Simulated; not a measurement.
Structure: an 8-atom cell of AgO (P2_1/c) from a materials database, at its r2SCAN minimum. It is monoclinic, P2_1/c (No. 14); conventional cell a = 5.786 Å, b = 3.535 Å, c = 5.531 Å, β = 106.9°, 13.53 Å³ an atom. Around Ag lie 2 O at 2.13 Å; around Ag lie 4 O at 2.03 Å; around O lie 3 Ag at 2.03–2.13 Å.

```yaml
crystal:
  lattice:
    - [5.78572, 0.00000, 0.01739]
    - [0.00000, 3.53511, 0.00000]
    - [-1.62628, 0.00000, 5.28675]
  atoms:
    - { symbol: Ag, position: [0.00000, 0.50000, 0.50000] }
    - { symbol: Ag, position: [0.00000, 0.00000, 0.00000] }
    - { symbol: Ag, position: [0.50000, 0.50000, 0.00000] }
    - { symbol: Ag, position: [0.50000, 0.00000, 0.50000] }
    - { symbol: O, position: [0.70718, 0.16900, 0.27968] }
    - { symbol: O, position: [0.29282, 0.66900, 0.22032] }
    - { symbol: O, position: [0.29282, 0.83100, 0.72032] }
    - { symbol: O, position: [0.70718, 0.33100, 0.77968] }
```

4 runs of the program on this cell differ in the functional (and in the settings that go with it). Levels are in eV from each run's valence top; v1 is the last filled band, c1 the first empty one.

Run A, mean stress -7.5 GPa (compression positive):

| point | v2 | v1 | c1 | c2 |
| --- | --- | --- | --- | --- |
| Γ | -0.56 | 0.00 | 1.02 | 1.48 |
| Z | -0.89 | -0.89 | 1.16 | 1.16 |
| D | -0.80 | -0.80 | 0.28 | 0.28 |

Run B, mean stress -0.8 GPa (compression positive):

| point | v2 | v1 | c1 | c2 |
| --- | --- | --- | --- | --- |
| Γ | -0.51 | -0.02 | 2.71 | 3.50 |
| Z | -0.84 | -0.84 | 2.95 | 2.95 |
| D | -0.63 | -0.63 | 1.93 | 1.93 |

Run C, mean stress 0.0 GPa (compression positive):

| point | v2 | v1 | c1 | c2 |
| --- | --- | --- | --- | --- |
| Γ | -0.47 | 0.00 | 1.17 | 1.77 |
| Z | -0.84 | -0.84 | 1.33 | 1.33 |
| D | -0.73 | -0.73 | 0.47 | 0.47 |

Run D, mean stress -0.6 GPa (compression positive):

| point | v2 | v1 | c1 | c2 |
| --- | --- | --- | --- | --- |
| Γ | -0.50 | -0.02 | 1.96 | 2.75 |
| Z | -0.84 | -0.84 | 2.20 | 2.20 |
| D | -0.65 | -0.65 | 1.23 | 1.23 |

Task: Match the runs to LDA, r2SCAN, HSE06, PBE0.

Result: A is LDA, B is PBE0, C is r2SCAN, D is HSE06. In order of the gap: LDA 0.03, r2SCAN 0.18, HSE06 0.88, PBE0 1.54 eV. The stress vanishes for r2SCAN, which relaxed the cell.

Calculated for a static, non-magnetic cell.

Spin-orbit coupling is left out.

The program warns that its thresholds are loose for a hybrid's stress.

Gaps or overlaps of about a tenth of an eV are at the limit of these meshes: between the points read a gap can be smaller or closed.

The meshes of the hybrids are coarse, so their gaps aren't converged to the digits shown.

Wall times with 8 atoms in the input: LDA single point, 13 s on 2 threads; PBE band structure, 16 s on 2 threads; r2SCAN single point, 35 s on 2 threads; PBE0 single point, 56 s on one NVIDIA H100 GPU, with 2 threads; PBE relaxation, 57 s on 2 threads; r2SCAN relaxation, 67 s on 2 threads; HSE06 single point, 2.9 min on one NVIDIA H100 GPU, with 2 threads. They ran on 2 threads of AMD EPYC 7R13 (Zen 3), plus one NVIDIA H100 GPU for 2 of the runs. This isn't a like-for-like benchmark. The hosts were shared, and the program was a development build.
